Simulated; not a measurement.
GaAs:

```
CELL_PARAMETERS angstrom
2.67506 0.00000 0.00000
0.00000 5.26948 0.00000
0.00000 0.00000 2.82210
ATOMIC_POSITIONS crystal
As 0.00000 0.00000 0.00061
Ga 0.00000 0.50000 0.64939
```

Measurements of this composition are mostly on another form, of space group No. 216.

| Quantity | Value |
| --- | --- |
| Program | unnamed code |
| Task | relaxation of cell and atoms |
| Functional | PBE |
| Potentials or basis | built-in PAW |
| Cutoff | 420 eV (not typed: the program's choice for these potentials) |
| k mesh | 10 × 5 × 9 |
| Occupations | fermi-dirac, width 0.05 eV |
| Spin | no spin polarisation |

At the start: volume 19.89 Å³/atom.

Where does the relaxation end?

It ends after 8 steps and the volume is 20.21 Å³/atom (+1.6 %); space group Pmmm (No. 47, to 0.05 Å).

The path:
| step | energy change (eV) | largest force (eV/Å) | volume (Å³) |
| --- | --- | --- | --- |
| 1 | 0.0000 | 0.0614 | 39.78 |
| 2 | -0.0083 | 0.0561 | 40.28 |
| 3 | -0.0188 | 0.0572 | 40.23 |
| 4 | -0.0279 | 0.0297 | 40.51 |
| 5 | -0.0338 | 0.0181 | 40.49 |
| 6 | -0.0382 | 0.0023 | 40.41 |
| 7 | -0.0383 | 0.0008 | 40.42 |
| 8 | -0.0384 | 0.0008 | 40.42 |

Final structure:
```
As Ga
1.0
     2.67797    0.00000    0.00000
     0.00000    5.45810    0.00000
     0.00000    0.00000    2.76535
As Ga
1 1
Direct
  0.00000 0.00000 0.82639
  0.00000 0.50000 0.82361
```

Caveat: the plane-wave basis is chosen anew once the cell has moved, so the energies of steps on either side of that aren't comparable.

The PBE cell relaxation behind this (2 atoms in its input) took 22 s of wall time on 2 threads of Intel Xeon Platinum 8488C (Sapphire Rapids), with a peak memory of 0.47 GiB. The command was `dft run input.yaml --threads 2 --pin off --max-ram 5632MiB --backend cpu --events-out ev --progress --plain --runs-dir out`. The host was shared with other jobs. The program was a development build.
